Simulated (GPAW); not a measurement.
# InP (F-43m) in GPAW: notebook

One crystal, InP, is run at these levels: WC, PBE, M06-L+D3, BP86; tasks: band structure, equation of state.

All numbers are computed with GPAW 26.7.0; they aren't measurements. Logs are shortened: lines on timing, memory, paths and dates and some standing lists are left out, and cuts for length are marked. The log counts tension as positive stress, the text compression.

**Measured values to compare with.**

A printed reference work, data compilation reports, for a bulk crystal of InP at 1.6 K: band gap 1.4236 eV (direct).

The runs below are set against these values where they give the same quantity.

### Step 1. The structure

The structure is cubic, space group F-43m (No. 216). The conventional cell has a = 5.861 Å, b = 5.861 Å, c = 5.861 Å, α = 90.00°, β = 90.00°, γ = 90.00°. In (site symmetry -43m) is surrounded by 4 P at 2.54 Å. P (site symmetry -43m) is surrounded by 4 In at 2.54 Å.

### Step 2. Band structure, WC, spin-orbit coupling, no magnetisation

run.py

```python
import numpy as np
from ase.dft.bandgap import bandgap
from ase.io import write
from ase.spacegroup import crystal
from ase.units import GPa
from gpaw import GPAW, PW, setup_paths
from gpaw.spinorbit import soc_eigenstates

setup_paths.insert(0, '.')

# In 4a
# P 4c
atoms = crystal(['In', 'P'],
                basis=[[0.0, 0.0, 0.0],
                       [0.25, 0.25, 0.25]],
                spacegroup=216, setting=1,  # F-43m
                cellpar=[5.861, 5.861, 5.861, 90.0, 90.0, 90.0],
                primitive_cell=True)

calc = GPAW(mode=PW(600),
            xc='WC',
            kpts={'size': (6, 6, 6), 'gamma': True},
            occupations={'name': 'fermi-dirac', 'width': 0.05},
            nbands=18,
            convergence={'density': 1e-05, 'energy': 1e-05},
            maxiter=150,
            txt='gpaw.txt')
atoms.calc = calc
energy = atoms.get_potential_energy()
forces = atoms.get_forces()
stress = atoms.get_stress()
calc.write('gs.gpw')
write('result.traj', atoms)
print(f'Energy: {energy:.6f} eV')
print('Forces (eV/A):')
print(forces.round(4))
print('Stress (GPa):', (stress / GPa).round(3))
print('Fermi level:', round(calc.get_fermi_level(), 4), 'eV')
print(f'Gap: {bandgap(calc)[0]:.4f} eV, direct: {bandgap(calc, direct=True)[0]:.4f} eV')

path = atoms.cell.bandpath('GXWKGLUWLK,UX', npoints=100, eps=1e-4)
bs_calc = calc.fixed_density(kpts=path, symmetry='off', nbands=30,
                             convergence={'bands': 'CBM+6.0', 'eigenstates': 1e-6}, txt='bands.txt')
bs = bs_calc.band_structure()
bs.write('bs.json')
print(f'Gap on the path: {bandgap(bs_calc)[0]:.4f} eV')

soc = soc_eigenstates(bs_calc, theta=0, phi=0)
np.savetxt('soc_bands.dat', soc.eigenvalues(), fmt='%.4f')
mesh = soc_eigenstates('gs.gpw', theta=0, phi=0)
np.savetxt('soc_mesh.dat', mesh.eigenvalues(), fmt='%.4f')
print('Fermi level with spin-orbit coupling:', round(mesh.fermi_level, 4), 'eV')
```

Potentials or basis: PAW data sets generated in the run's folder for this functional, pw.

Launch:

```console
$ gpaw-setup -f WC In P
$ OMP_NUM_THREADS=1 python run.py
```

gpaw.txt:

```text
__  _  _
 | _ |_)|_||  |
 |__||  | ||/\| - 26.7.0

Input parameters:
  mode=PW(ecut=600.0),
  convergence={'density': 1e-05, 'energy': 1e-05},
  kpts=MonkhorstPack(size=(6, 6, 6), gamma=True),
  maxiter=150,
  nbands=18,
  occupations=Occupations(name='fermi-dirac', width=0.05),
  xc=XC(name='WC')

Diagonalizing LCAO Hamiltonian
Converting LCAO to pw mode

           P

       In

Atoms  # Å, Bohr magnetons
|   | symbol |        x |        y |        z |    initial magnetic moments |
|---|--------|----------|----------|----------|-----------------------------|
| 0 |     In | 0.000000 | 0.000000 | 0.000000 | ( 0.0000,  0.0000,  0.0000) |
| 1 |      P | 1.465250 | 1.465250 | 1.465250 | ( 0.0000,  0.0000,  0.0000) |

Unit cell  # Å
| periodic |        x |        y |        z |  lengths |    angles |
|----------|----------|----------|----------|----------|-----------|
|      yes | 0.000000 | 2.930500 | 2.930500 | 4.144353 | 60.000000 |
|      yes | 2.930500 | 0.000000 | 2.930500 | 4.144353 | 60.000000 |
|      yes | 2.930500 | 2.930500 | 0.000000 | 4.144353 | 60.000000 |

Number of symmetries: 24
Symmetry operations  # r_c * U_cc + t_c -> r_c
|    | kind |            matrix            |
|----|------|------------------------------|
|  0 |  E   |  1, 0, 0,  0, 1, 0,  0, 0, 1 |
|  1 |  σ   |  1, 0, 0,  0, 0, 1,  0, 1, 0 |
|  2 |  σ   |  1, 0,-1,  0, 1,-1,  0, 0,-1 |
|  3 |  C3  |  1, 0,-1,  0, 0,-1,  0, 1,-1 |
|  4 |  C3  |  1,-1, 0,  0,-1, 1,  0,-1, 0 |
|  5 |  σ   |  1,-1, 0,  0,-1, 0,  0,-1, 1 |
|  6 |  σ   |  0, 1, 0,  1, 0, 0,  0, 0, 1 |
|  7 |  C3  |  0, 1, 0,  0, 0, 1,  1, 0, 0 |
|  8 |  C2  |  0, 1,-1,  1, 0,-1,  0, 0,-1 |
|  9 |  S4  |  0, 1,-1,  0, 0,-1,  1, 0,-1 |
| 10 |  C3  |  0, 0, 1,  1, 0, 0,  0, 1, 0 |
| 11 |  σ   |  0, 0, 1,  0, 1, 0,  1, 0, 0 |
| 12 |  S4  |  0, 0,-1,  1, 0,-1,  0, 1,-1 |
| 13 |  C3  |  0, 0,-1,  0, 1,-1,  1, 0,-1 |
| 14 |  S4  |  0,-1, 1,  1,-1, 0,  0,-1, 0 |
| 15 |  C2  |  0,-1, 1,  0,-1, 0,  1,-1, 0 |
| 16 |  C3  |  0,-1, 0,  1,-1, 0,  0,-1, 1 |
| 17 |  S4  |  0,-1, 0,  0,-1, 1,  1,-1, 0 |
| 18 |  S4  | -1, 1, 0, -1, 0, 1, -1, 0, 0 |
| 19 |  C3  | -1, 1, 0, -1, 0, 0, -1, 0, 1 |
| 20 |  C3  | -1, 0, 1, -1, 1, 0, -1, 0, 0 |
| 21 |  S4  | -1, 0, 1, -1, 0, 0, -1, 1, 0 |
| 22 |  σ   | -1, 0, 0, -1, 1, 0, -1, 0, 1 |
| 23 |  C2  | -1, 0, 0, -1, 0, 1, -1, 1, 0 |

BZ-sampling:
  Number of BZ points: 216
  Number of IBZ points: 16

  Monkhorst-Pack size: [6, 6, 6]
  Monkhorst-Pack shift: [0.08333333333333333, 0.08333333333333333, 0.08333333333333333]

K-points  # in reciprocal-cell coordinates
|     |                                coordinates |     weight |
|-----|--------------------------------------------|------------|
|   0 | (  0.00000000,   0.00000000,   0.00000000) | 0.00462963 |
|   1 | (  0.16666667,   0.16666667,   0.00000000) | 0.02777778 |
|   2 | (  0.16666667,   0.16666667,   0.16666667) | 0.03703704 |
|   3 | (  0.33333333,   0.16666667,   0.16666667) | 0.05555556 |
|   4 | (  0.33333333,   0.33333333,  -0.33333333) | 0.05555556 |
|   5 | (  0.33333333,   0.33333333,   0.00000000) | 0.02777778 |
|   6 | (  0.33333333,   0.33333333,   0.16666667) | 0.11111111 |
|   7 | (  0.33333333,   0.33333333,   0.33333333) | 0.03703704 |
|   8 | (  0.50000000,   0.33333333,  -0.33333333) | 0.11111111 |
|   9 | (  0.50000000,   0.33333333,  -0.16666667) | 0.05555556 |
| ... |                                            |            |
|  15 | (  0.50000000,   0.50000000,   0.50000000) | 0.01851852 |

Plane wave coefficients: 1694
Cutoff: 600.0 eV

Spin-components: 1 (collinear spins)
Bands:           18
Projectors:      11
Spin-degeneracy: 2
Datatype:        complex128

Parallelization:
  kpt:    1
  domain: 1
  band:   1

Density:
  Valence electrons: 18.0
  Components: 1
  Grid points: [24 24 24]
  Charge: 0.0  # |e|

Potential:
  Grid points: [24 24 24]

species:
  In:
    name:    Indium
    Z:       49.0
    valence: 13
    core:    36
    charge:  0.0  # [|e|]
    compensation charges:
      type: gauss
      rc: 0.36  # [Å]
      lmax: 2
    cutoffs:
      filter: 2.09  # [Å]
      core: 2.48  # [Å]
    projectors
    | kind |    occ | energy [eV] | rcut [Å] |
    |------|--------|-------------|----------|
    |   5s |  2.000 |      -8.263 |    1.185 |
    |   5p |  1.000 |      -2.503 |    1.244 |
    |   4d | 10.000 |     -18.576 |    1.148 |
    |    s |        |      18.948 |    1.185 |
    |    p |        |      24.708 |    1.244 |
    |    d |        |       8.635 |    1.148 |

    Using partial waves for In as LCAO basis

  P:
    name:    Phosphorus
    Z:       15.0
    valence: 5
    core:    10
    charge:  0.0  # [|e|]
    compensation charges:
      type: gauss
      rc: 0.30  # [Å]
      lmax: 2
    cutoffs:
      filter: 1.69  # [Å]
      core: 1.81  # [Å]
    projectors
    | kind |    occ | energy [eV] | rcut [Å] |
    |------|--------|-------------|----------|
    |   3s |  2.000 |     -13.926 |    0.953 |
    |   3p |  3.000 |      -5.478 |    0.953 |
    |    s |        |      13.285 |    0.953 |
    |    p |        |      21.734 |    0.953 |
    |    d |        |       0.000 |    0.953 |

    Using partial waves for P as LCAO basis

Reference energy: -169251.653709  # eV

eigensolver:
  PPCG
  Converge bands: occupied
  niter=2

density mixing:
  MSR1-Mixer
  Pratt-step length: 0.05
  Maximum mixing coefficient: 0.75
  Old densities: 10
  SVD Regularization: 0.005
  Good broyden scale: 1.0
  Trust region scale: 1.0
  Backstep threshold: 4.0
  History deletion threshold: 6.0
  Fourier metric: weight=20.0, sigma=0.015

occupation numbers:
  Fermi-Dirac:
    width: 0.0500  # eV

poisson solver:
  ecut: 4800.0  # eV

xc functional:
  name: WC with 2 nearest neighbor stencil

convergence criteria:
- Maximum integral of absolute [dens]ity change: 1e-05 electrons / valence electron
- Maximum [total energy] change in last 3 cyles: 1e-05 eV / valence electron
- Maximum integral of absolute [eigenst]ate change: 4e-08 eV^2 / valence electron
maximum number of iterations: 150

SCF iterations
|iter     | |      energy | eigst |  dens |
|---------|-|-------------|-------|-------|
|iter:   1| |   -9.634560 | -0.28 |       |
|iter:   2| |   -9.563301 | -2.23 | -1.14 |
|iter:   3| |   -9.290015 | -1.81 | -1.18 |
|iter:   4| |   -9.287026 | -3.28 | -1.77 |
|iter:   5| |   -9.286711 | -4.04 | -2.29 |
|iter:   6| |   -9.286737 | -5.49 | -3.09 |
|iter:   7| |   -9.286740c| -6.48 | -3.60 |
|iter:   8| |   -9.286740c| -8.27c| -4.63 |
|iter:   9| |   -9.286740c| -8.59c| -5.38c|

Converged in 9 steps
Energy contributions relative to reference atoms: (reference = -169251.653709)

Energy contributions:
  Kinetic:          19.900970
  Coulomb:         -18.431846
  Zero:              0.114260
  External:          0.000000
  Xc:              -10.870106
  Entropy:          -0.000035
  Spinorbit:         0.000000
  ----------------------------
  Free energy:      -9.286758
  Extrapolated:     -9.286740

dipole moment: (-22.544534, -22.544534, -22.544534)  # |e|*Ang

Fermi level: 5.113
Eigenvalues  # (at kpt = [0.000, 0.000, 0.000])
| band index |      eig [eV] | occ [0-2] |
|------------|---------------|-----------|
|          0 |        -9.287 |     2.000 |
|          1 |        -9.287 |     2.000 |
|          2 |        -9.287 |     2.000 |
|          3 |        -9.130 |     2.000 |
|          4 |        -9.130 |     2.000 |
|          5 |        -6.757 |     2.000 |
[... 10 lines left out ...]
|         16 |        15.838 |     0.000 |
|         17 |        15.838 |     0.000 |

Gap: 0.573 eV
Transition (v -> c):
  (s=0, k=0, n=8, [0.00, 0.00, 0.00]) -> (s=0, k=0, n=9, [0.00, 0.00, 0.00])
No difference between direct/indirect transitions

Forces  # eV/Ang
|       x |        y |        z |
|---------|----------|----------|
| 0.00000 | -0.00000 |  0.00000 |  # In   0
| 0.00000 |  0.00000 | -0.00000 |  # P    1

Stress tensor  # eV/Ang^3
|         x |         y |         z |
|-----------|-----------|-----------|
| -0.002441 | -0.000000 |  0.000000 |
| -0.000000 | -0.002441 | -0.000000 |
|  0.000000 | -0.000000 | -0.002441 |

# Writing to gs.gpw (mode='')
```

It took 59 s on 1 thread of Arm Neoverse V1, shared host; peak memory 0.31 GiB.

What came out:

```yaml
Free_energy: -9.2868 eV
Pressure: 0.4 GPa
Band_gap_on_the_k_mesh: 0.54 eV, direct
Band_gap_along_the_path: 0.54 eV, direct
```

Levels at the corners of the path, in eV from the valence-band top:
```
point  band 16  band 17  band 18  band 19  band 20  band 21
    Γ     0.00     0.00     0.00     0.54     0.54     3.62
    X    -2.46    -2.35    -2.35     1.58     1.58     2.13
    W    -3.04    -2.99    -2.95     4.15     4.15     4.28
    K    -3.36    -2.02    -2.01     2.19     2.20     4.26
    Γ     0.00     0.00     0.00     0.54     0.54     3.62
    L    -1.09    -0.97    -0.97     1.34     1.34     4.59
    U    -3.36    -2.02    -2.01     2.19     2.20     4.26
    W    -3.04    -2.99    -2.95     4.15     4.15     4.28
    L    -1.09    -0.97    -0.97     1.34     1.34     4.59
    K    -3.36    -2.02    -2.01     2.19     2.20     4.26
    U    -3.36    -2.02    -2.01     2.19     2.20     4.26
    X    -2.46    -2.35    -2.35     1.58     1.58     2.13
```

Caveat: spin-orbit coupling was added after a scalar SCF, so levels and gaps hold it while energy, forces, pressure and moments don't; this program's spin-orbit splittings come out too wide for heavy elements.

### Step 3. Equation of state, PBE

run.py

```python
from ase.eos import EquationOfState
from ase.io import Trajectory, read
from ase.units import GPa
from gpaw import GPAW

atoms = read('InP.xyz')

traj = Trajectory('eos.traj', 'w')
volumes, energies = [], []
for x in [0.94, 0.96, 0.98, 1.0, 1.02, 1.04, 1.06]:
    a = atoms.copy()
    a.set_cell(atoms.cell * x**(1 / 3), scale_atoms=True)
    calc = GPAW(mode='lcao',
                h=0.18,
                basis='szp(dzp)',
                xc='PBE',
                kpts={'size': (6, 6, 6), 'gamma': True},
                occupations={'name': 'fermi-dirac', 'width': 0.05},
                convergence={'density': 1e-05, 'energy': 1e-05},
                maxiter=150,
                txt=f'eos-{x:.2f}.txt')
    a.calc = calc
    energies.append(a.get_potential_energy(force_consistent=True))
    volumes.append(a.get_volume())
    calc.write(f'eos-{x:.2f}.gpw')
    traj.write(a)
    print(f'{x:.2f} {volumes[-1]:10.4f} A^3 {energies[-1]:14.6f} eV', flush=True)

v0, e0, B = EquationOfState(volumes, energies, eos='birchmurnaghan').fit()
print(f'V0 = {v0:.4f} A^3, E0 = {e0:.6f} eV, B0 = {B / GPa:.2f} GPa')
```

InP.xyz

```xyz
2
Lattice="0.0000000000 2.9305000000 2.9305000000 2.9305000000 0.0000000000 2.9305000000 2.9305000000 2.9305000000 0.0000000000" Properties=species:S:1:pos:R:3 pbc="T T T"
In     0.0000000000      0.0000000000      0.0000000000
P      4.3957500000      4.3957500000      4.3957500000
```

Potentials or basis: GPAW PAW data sets (gpaw-data 1.2.1), lcao:szp(dzp).

Launch:

```console
$ OMP_NUM_THREADS=1 python run.py
```

It took 3 min on 1 thread of Arm Neoverse V1, shared host; peak memory 0.26 GiB.

These settings aren't checked as converged: the numbers below hold their error.

Results:

| Item | Value |
| --- | --- |
| Equilibrium volume | 26.64 Å³/atom (rough: see the caveat) |
| Bulk modulus | 58 GPa (rough) |

Caveat: the real-space grid adds noise to forces; the minimum lies near or beyond the end of the volumes run; the basis of atomic orbitals isn't converged, which shifts pressures, moduli and gaps.

(Continued in part 2 of 2.)
